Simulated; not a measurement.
NaNiO2:

```
Ni Na O
1.0
     2.66500   -1.43000    0.00000
     2.66500    1.43000    0.00000
    -1.95766    0.00000    5.23600
Ni Na O
1 1 2
Cartesian
  0.0000 0.0000 0.0000
  1.6862 0.0000 2.6180
  3.4469 0.0000 1.0734
  -0.0746 0.0000 4.1626
```

| Property | Result |
| --- | --- |
| Program | unnamed code |
| Task | relaxation of cell and atoms |
| Functional | PBE |
| Dispersion | D4 |
| Potentials or basis | built-in PAW |
| Cutoff | 420 eV (not typed: the program's choice for these potentials) |
| k mesh | 11 × 11 × 5 |
| Occupations | fermi-dirac, width 0.05 eV |
| Spin | collinear spin, ferromagnetic start |
| Starting moments | [1.0, 0.0, 0.0, 0.0] μB |

At the start: volume 9.98 Å³/atom.

**Question.** How do energy, volume and symmetry change on relaxing?

**Answer.** It ends after 10 steps and the volume is 10.03 Å³/atom (+0.6 %); space group C2/m (No. 12, to 0.05 Å); moment 1.00 μB per cell.

The path:
| step | energy change (eV) | largest force (eV/Å) | volume (Å³) |
| --- | --- | --- | --- |
| 1 | 0.0000 | 0.9041 | 39.91 |
| 2 | -0.0383 | 0.4581 | 39.97 |
| 3 | -0.0526 | 0.0711 | 39.87 |
| 4 | -0.0539 | 0.0603 | 40.00 |
| 5 | -0.0551 | 0.0161 | 40.10 |
| 6 | -0.0551 | 0.0023 | 40.11 |
| 7 | -0.0551 | 0.0002 | 40.11 |
| 8 | -0.0563 | 0.0004 | 40.11 |
| 9 | -0.0562 | 0.0006 | 40.13 |
| 10 | -0.0563 | 0.0006 | 40.13 |

Final structure:
```yaml
crystal:
  lattice:
    - [2.71286, -1.42352, -0.00541]
    - [2.71286, 1.42352, -0.00541]
    - [-2.00345, 0.00000, 5.20005]
  atoms:
    - { symbol: Ni, position: [0.00000, 0.00000, 0.00000] }
    - { symbol: Na, position: [0.50000, 0.50000, 0.50000] }
    - { symbol: O, position: [0.71180, 0.71180, 0.19651] }
    - { symbol: O, position: [0.28820, 0.28820, 0.80349] }
```

Caveat: the plane-wave basis is chosen anew once the cell has moved, so the energies of steps on either side of that aren't comparable; the pressure holds a Pulay correction of +0.6 GPa for the finite cutoff; a cell with one magnetic atom can't hold antiferromagnetic order, which such compounds often take.

Timing: the PBE+D4 cell relaxation behind this (4 atoms in its input) needed 43 s of wall time on 2 threads of Intel Xeon 6975P-C (Granite Rapids), with a peak memory of 0.6 GiB. Command: `dft run input.yaml --threads 2 --pin off --max-ram 5632MiB --backend cpu --events-out ev --progress --plain --runs-dir out`. The host was shared, so the time is rough. The program was a development build.
